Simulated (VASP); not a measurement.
# CsH (Pm-3m) in VASP: settings compared, part 2 of 2

VASP 6.6.1. The steps go on from the part before.

### 4 Single point, LDA

The input, run.py:

```python
from ase.calculators.vasp import Vasp
from ase.dft.bandgap import bandgap
from ase.spacegroup import crystal

atoms = crystal(
    ['Cs', 'H'],
    basis=[[0.0, 0.0, 0.0], [0.5, 0.5, 0.5]],
    spacegroup=221,
    setting=1,
    cellpar=[3.81840854, 3.81840854, 3.81840854, 90.0, 90.0, 90.0],
    primitive_cell=True,
)
calc = Vasp(
    directory='calc',
    xc='lda',
    pp='LDA',
    setups='recommended',
    prec='Accurate',
    encut=520,
    ediff=1e-06,
    ismear=0,
    sigma=0.02,
    lreal=False,
    lasph=True,
    nelm=60,
    algo='Normal',
    isif=2,
    lwave=False,
    lcharg=True,
    lelf=True,
    lvhar=True,
    kpts=[7, 7, 7],
    gamma=True,
    nbands=12,
)
atoms.calc = calc

print('energy (eV):', atoms.get_potential_energy())
print('free energy (eV):', atoms.get_potential_energy(force_consistent=True))
print('forces (eV/A):')
print(atoms.get_forces())
print('stress (eV/A^3, Voigt):', atoms.get_stress())
print('Fermi level (eV):', calc.get_fermi_level())
gap, top, bottom = bandgap(calc)
print('band gap (eV):', gap, 'from (spin, k, band)', top, 'to', bottom)
```

Potentials or basis: VASP PAW LDA potentials, release 64 (Cs_sv, H).

Run with:

```bash
$ python run.py
```

What it wrote:

```text
energy (eV): -4.90554707
free energy (eV): -4.90554707
forces (eV/A):
[[0. 0. 0.]
 [0. 0. 0.]]
stress (eV/A^3, Voigt): [ 0.01180319  0.01180319  0.01180319  0.          0.         -0.        ]
Fermi level (eV): 0.55089518
band gap (eV): 2.7318 from (spin, k, band) (0, np.int64(19), np.int64(4)) to (0, np.int64(3), np.int64(5))
```

OUTCAR:

```text
ENCUT = 520.000000
   EDIFF = 1.00e-06
   PREC = Accurate
   ISIF = 2
   ISMEAR = 0
   NELM = 60
   LASPH = .TRUE.
   LREAL = .FALSE.

 ion  position               nearest neighbor table
   1  0.000  0.000  0.000-
   2  0.500  0.500  0.500-

  LATTYP: Found a simple cubic cell.
 ALAT       =     3.8184085400

  Lattice vectors:

 A1 = (   3.8184085400,   0.0000000000,   0.0000000000)
 A2 = (   0.0000000000,   3.8184085400,   0.0000000000)
 A3 = (   0.0000000000,   0.0000000000,   3.8184085400)

Analysis of symmetry for initial positions (statically):
=====================================================================
 Subroutine PRICEL returns:
 Original cell was already a primitive cell.

 Routine SETGRP: Setting up the symmetry group for a
 simple cubic supercell.

 Subroutine GETGRP returns: Found 48 space group operations
 (whereof 48 operations were pure point group operations)
 out of a pool of 48 trial point group operations.

The static configuration has the point symmetry O_h .

Analysis of symmetry for dynamics (positions and initial velocities):
=====================================================================
 Subroutine PRICEL returns:
 Original cell was already a primitive cell.

 Routine SETGRP: Setting up the symmetry group for a
 simple cubic supercell.

 Subroutine GETGRP returns: Found 48 space group operations
 (whereof 48 operations were pure point group operations)
 out of a pool of 48 trial point group operations.

The dynamic configuration has the point symmetry O_h .

 Subroutine INISYM returns: Found 48 space group operations
 (whereof 48 operations are pure point group operations),
 and found     1 'primitive' translations

----------------------------------------------------------------------------------------

                                     Primitive cell

  volume of cell :      55.6733

  direct lattice vectors                    reciprocal lattice vectors
     3.818408540  0.000000000  0.000000000     0.261889211  0.000000000  0.000000000
     0.000000000  3.818408540  0.000000000     0.000000000  0.261889211  0.000000000
     0.000000000  0.000000000  3.818408540     0.000000000  0.000000000  0.261889211

  length of vectors
     3.818408540  3.818408540  3.818408540     0.261889211  0.261889211  0.261889211

  position of ions in fractional coordinates (direct lattice)
     0.000000000  0.000000000  0.000000000
     0.500000000  0.500000000  0.500000000

  ion indices of the primitive-cell ions
[... 79 lines left out ...]
   TEBEG  =    0.0;   TEEND  =   0.0 temperature during run
   PSTRESS=    0.0 pullay stress
   NELECT =      10.0000    total number of electrons
   NUPDOWN=      -1.0000    fix difference up-down
   EMIN   =  10.00;   EMAX   =-10.00  energy-range for DOS
   EFERMI =   0.00;   METHOD = LEGACY
   ISMEAR =     0;   SIGMA  =   0.02  broadening in eV -4-tet -1-fermi 0-gaus
   EFERMI_NEDOS =   21; number of points for ismear=-14 and -15
   IALGO  =     38    algorithm
   IMIX   =      4    mixing-type and parameters
     AMIX     =   0.40;   BMIX     =  1.00
     AMIX_MAG =   1.60;   BMIX_MAG =  1.00
  volume/ion in A,a.u.               =      27.84       187.85
  Fermi-wavevector in a.u.,A,eV,Ry     =   0.923689  1.745519 11.608509  0.853201
  Thomas-Fermi vector in A             =   2.049353
   LORBIT       =      0    0 simple, 1 ext, 2 COOP (PROOUT), +10 PAW based schemes
   GGA     = CA    functional components
   LHFCALC =     F    Hartree Fock is set to
   AEXX    =    0.0000 exact exchange contribution
   IVDW    =     0    specifies the selected vdW correction
   LEPSILON=     F    determine dielectric tensor
   LRPA    =     F    only Hartree local field effects (RPA)
 non-spin polarized calculation
 Gauss-broadening in eV      SIGMA  =   0.02
  energy-cutoff  :      520.00
  volume of cell :       55.67
 maximum number of plane-waves:      1511
   NGX = 15   NGY = 15   NGZ = 15

 number of electron      10.0000000 magnetization

 Free energy of the ion-electron system (eV)
  ---------------------------------------------------
  ext. energy  EPLUGINS =         0.00000000
  ---------------------------------------------------
  free energy    TOTEN  =        -4.90554707 eV

  energy without entropy =       -4.90554707  energy(sigma->0) =       -4.90554707

 E-fermi :   0.5509     XC(G=0):  -8.1907

 val. band max:        0.3824323992   @ k =   0.4286   0.4286   0.4286
 cond. band min:       3.1142000793   @ k =   0.4286   0.0000   0.0000
 fundamental gap:      2.7317676802
 Fermi energy:         0.5508951793

 k-point     1 :       0.0000    0.0000    0.0000
  band No.  band energies     occupation
      1     -21.2056      2.00000
      2      -7.2654      2.00000
      3      -7.2654      2.00000
      4      -7.2654      2.00000
      5      -1.4675      2.00000
      6       3.7235      0.00000
      7       3.7235      0.00000
      8       7.6297      0.00000
      9       9.9464      0.00000
     10       9.9464      0.00000
     11       9.9464      0.00000
     12      10.7806      0.00000
[... 271 lines left out ...]
 k-point    20 :       0.4286    0.4286    0.4286
  band No.  band energies     occupation
      1     -20.7708      2.00000
      2      -8.2499      2.00000
      3      -8.2349      2.00000
      4      -8.2349      2.00000
      5       0.3824      2.00000
      6       3.3053      0.00000
      7       3.3053      0.00000
      8       3.8408      0.00000
      9      10.4099      0.00000
     10      10.4099      0.00000
     11      10.9003      0.00000
     12      13.7357      0.00000

------------------------ aborting loop because EDIFF is reached ----------------------------------------

  FORCE on cell =-STRESS in cart. coord.  units (eV):
  Direction    XX          YY          ZZ          XY          YZ          ZX
  --------------------------------------------------------------------------------------
  -------------------------------------------------------------------------------------
  Total       -0.6571223     -0.6571223     -0.6571223      0.0000000     -0.0000000     -0.0000000
  in kB      -18.9107875    -18.9107875    -18.9107875      0.0000000     -0.0000000     -0.0000000
  external PRESSURE =     -18.9107875 kB  Pullay stress =       0.0000000 kB

 VOLUME and BASIS-vectors are now :
 -----------------------------------------------------------------------------
  energy-cutoff  :      520.00
  volume of cell :       55.67
      direct lattice vectors                 reciprocal lattice vectors
     3.818408540  0.000000000  0.000000000     0.261889211  0.000000000  0.000000000
     0.000000000  3.818408540  0.000000000     0.000000000  0.261889211  0.000000000
     0.000000000  0.000000000  3.818408540     0.000000000  0.000000000  0.261889211

 POSITION                                       TOTAL-FORCE (eV/Angst)
 -----------------------------------------------------------------------------------
      0.00000      0.00000      0.00000         0.000000      0.000000      0.000000
      1.90920      1.90920      1.90920         0.000000      0.000000      0.000000
 -----------------------------------------------------------------------------------
    total drift:                                0.000000      0.000000      0.000000

  FREE ENERGIE OF THE ION-ELECTRON SYSTEM (eV)
  ---------------------------------------------------
  free  energy   TOTEN  =        -4.9055470683 eV

  energy  without entropy=       -4.9055470683  energy(sigma->0) =       -4.90554707
```

INCAR:

```text
ENCUT = 520.000000
SIGMA = 0.020000
EDIFF = 1.00e-06
ALGO = Normal
PREC = Accurate
ISIF = 2
ISMEAR = 0
NBANDS = 12
NELM = 60
LASPH = .TRUE.
LCHARG = .TRUE.
LELF = .TRUE.
LVHAR = .TRUE.
LWAVE = .FALSE.
LREAL = .FALSE.
```

Run time: 12 s. Hardware: 1 thread of Intel Xeon Platinum 8259CL at 2.50GHz (Skylake/Cascade Lake), shared host; peak memory 0.14 GiB.

Results:

```
Free energy            : -4.9055 eV
Pressure               : -1.9 GPa
Band gap on the k mesh : 2.73 eV, indirect (least direct gap 2.86 eV)
```

Caveat: spin-orbit coupling is left out, which moves the levels of the heavy elements; an odd mesh through Γ misses points on the zone boundary, where band edges often lie.

### 5 Single point, PBE

The input, INCAR:

```
ALGO = Normal ; EDIFF = 1E-6
ENCUT = 400 ; GGA = PE
ISIF = 2 ; ISMEAR = 0
LASPH = T ; LCHARG = F
LREAL = F ; LWAVE = F
NELM = 60 ; PREC = Accurate
SIGMA = 0.02
```

The input, KPOINTS:

```
k-points
0
Gamma
  4 4 4
```

The input, POSCAR:

```
CsH
1.0
    3.8184085400      0.0000000000      0.0000000000
    0.0000000000      3.8184085400      0.0000000000
    0.0000000000      0.0000000000      3.8184085400
Cs H
1 1
Direct
    0.0000000000      0.0000000000      0.0000000000
    0.5000000000      0.5000000000      0.5000000000
```

Potentials or basis: VASP PAW PBE potentials, release 64 (Cs_sv_GW, H_GW).

Run with:

```bash
$ cat potpaw_PBE.64/Cs_sv_GW/POTCAR potpaw_PBE.64/H_GW/POTCAR > POTCAR
$ mpirun -np 1 vasp_std > vasp.out
```

OUTCAR:

```text
EDIFF = 1E-6
   ENCUT = 400
   GGA = PE
   ISIF = 2
   ISMEAR = 0
   LASPH = T
   LREAL = F
   NELM = 60
   PREC = Accurate

 ion  position               nearest neighbor table
   1  0.000  0.000  0.000-
   2  0.500  0.500  0.500-

  LATTYP: Found a simple cubic cell.
 ALAT       =     3.8184085400

  Lattice vectors:

 A1 = (   3.8184085400,   0.0000000000,   0.0000000000)
 A2 = (   0.0000000000,   3.8184085400,   0.0000000000)
[... 289 lines left out ...]

------------------------ aborting loop because EDIFF is reached ----------------------------------------

  FORCE on cell =-STRESS in cart. coord.  units (eV):
  Direction    XX          YY          ZZ          XY          YZ          ZX
  --------------------------------------------------------------------------------------
  -------------------------------------------------------------------------------------
  Total        0.0137551      0.0137551      0.0137551      0.0000000      0.0000000      0.0000000
  in kB        0.3958469      0.3958469      0.3958469      0.0000000      0.0000000      0.0000000
  external PRESSURE =       0.3958469 kB  Pullay stress =       0.0000000 kB

 VOLUME and BASIS-vectors are now :
 -----------------------------------------------------------------------------
  energy-cutoff  :      400.00
  volume of cell :       55.67
      direct lattice vectors                 reciprocal lattice vectors
     3.818408540  0.000000000  0.000000000     0.261889211  0.000000000  0.000000000
     0.000000000  3.818408540  0.000000000     0.000000000  0.261889211  0.000000000
     0.000000000  0.000000000  3.818408540     0.000000000  0.000000000  0.261889211

 POSITION                                       TOTAL-FORCE (eV/Angst)
 -----------------------------------------------------------------------------------
      0.00000      0.00000      0.00000         0.000000      0.000000      0.000000
      1.90920      1.90920      1.90920         0.000000      0.000000      0.000000
 -----------------------------------------------------------------------------------
    total drift:                               -0.000000      0.000000      0.000000

  FREE ENERGIE OF THE ION-ELECTRON SYSTEM (eV)
  ---------------------------------------------------
  free  energy   TOTEN  =        -6.1197893092 eV

  energy  without entropy=       -6.1197893092  energy(sigma->0) =       -6.11978931
```

OSZICAR:

```text
N       E                     dE             d eps       ncg     rms          rms(c)
DAV:   1     0.614495935592E+02    0.61450E+02   -0.34199E+03   180   0.723E+02
DAV:   2    -0.250745142789E+01   -0.63957E+02   -0.62254E+02   255   0.185E+02
DAV:   3    -0.697168827643E+01   -0.44642E+01   -0.44560E+01   197   0.524E+01
DAV:   4    -0.712221380386E+01   -0.15053E+00   -0.15050E+00   262   0.132E+01
DAV:   5    -0.712416385169E+01   -0.19500E-02   -0.19500E-02   234   0.819E-01    0.461E+00
DAV:   6    -0.629318801834E+01    0.83098E+00   -0.11127E+00   193   0.439E+00    0.316E+00
DAV:   7    -0.610609868031E+01    0.18709E+00   -0.11021E+00   206   0.412E+00    0.336E+00
DAV:   8    -0.611297125697E+01   -0.68726E-02   -0.49416E-02   190   0.159E+00    0.269E+00
DAV:   9    -0.612105300027E+01   -0.80817E-02   -0.13398E-02   192   0.860E-01    0.140E+00
DAV:  10    -0.612005715421E+01    0.99585E-03   -0.15513E-03   225   0.266E-01    0.633E-01
DAV:  11    -0.611978041001E+01    0.27674E-03   -0.21869E-03   226   0.211E-01    0.534E-02
DAV:  12    -0.611979155096E+01   -0.11141E-04   -0.98954E-05   208   0.700E-02    0.315E-02
DAV:  13    -0.611978890425E+01    0.26467E-05   -0.14283E-05   256   0.212E-02    0.114E-02
DAV:  14    -0.611978930918E+01   -0.40493E-06   -0.20678E-06   211   0.718E-03
   1 F= -.61197893E+01 E0= -.61197893E+01  d E =-.401811E-18
```

stdout:

```text
POSCAR found type information on POSCAR CsH
 POSCAR found :  2 types and       2 ions
 scaLAPACK will be used
 LDA part: xc-table for (Slater+PW92), standard interpolation
 POSCAR, INCAR and KPOINTS ok, starting setup
 FFT: planning ... GRIDC
 FFT: planning ... GRID_SOFT
 FFT: planning ... GRID
 WAVECAR not read
 entering main loop
```

It took 11 s on 1 thread of AMD EPYC 7R43 (Zen 3), shared host; peak memory 0.13 GiB.

What came out:

| Property | Result |
| --- | --- |
| Free energy | -6.1198 eV |
| Pressure | 0.0 GPa |
| Band gap on the k mesh | 2.66 eV, indirect (least direct gap 2.75 eV) |

Levels at points of the mesh, in eV from the valence-band top:
```
           k point  band 3  band 4  band 5  band 6  band 7  band 8
(0.00, 0.00, 0.00)   -7.88   -7.88   -1.95    3.38    3.38    7.18
(0.50, 0.00, 0.00)   -7.73   -7.73   -0.24    2.66    4.16    6.11
(0.50, 0.50, 0.00)   -9.08   -7.59   -1.22    4.45    6.33    6.72
(0.50, 0.50, 0.50)   -8.85   -8.85    0.00    2.75    2.75    2.75
```

Caveat: spin-orbit coupling is left out, which moves the levels of the heavy elements.

### 6 Summary

| level | potentials or basis | k mesh | cutoff (eV) | smearing | gap on the mesh (eV) | pressure (GPa) |
| --- | --- | --- | --- | --- | --- | --- |
| RPBE | VASP PAW PBE potentials, release 64 (Cs_sv_GW, H_GW) | 7 × 7 × 7 | 550 | gaussian 0.05 eV | 3.27 | 1.6 |
| LDA | VASP PAW LDA potentials, release 64 (Cs_sv, H) | 7 × 7 × 7 | 520 | gaussian 0.02 eV | 2.73 | -1.9 |
| PBE | VASP PAW PBE potentials, release 64 (Cs_sv_GW, H_GW) | 4 × 4 × 4 | 400 | gaussian 0.02 eV | 2.66 | 0.0 |

Alike in all rows: task single point; no spin polarisation; cell as given.

Caveats: spin-orbit coupling is left out, which moves the levels of the heavy elements; an odd mesh through Γ misses points on the zone boundary, where band edges often lie (some runs); the PAW data sets were made with another functional, which shifts forces and pressure a little (some runs).

Absolute energies hang on the potentials; compare differences alone.
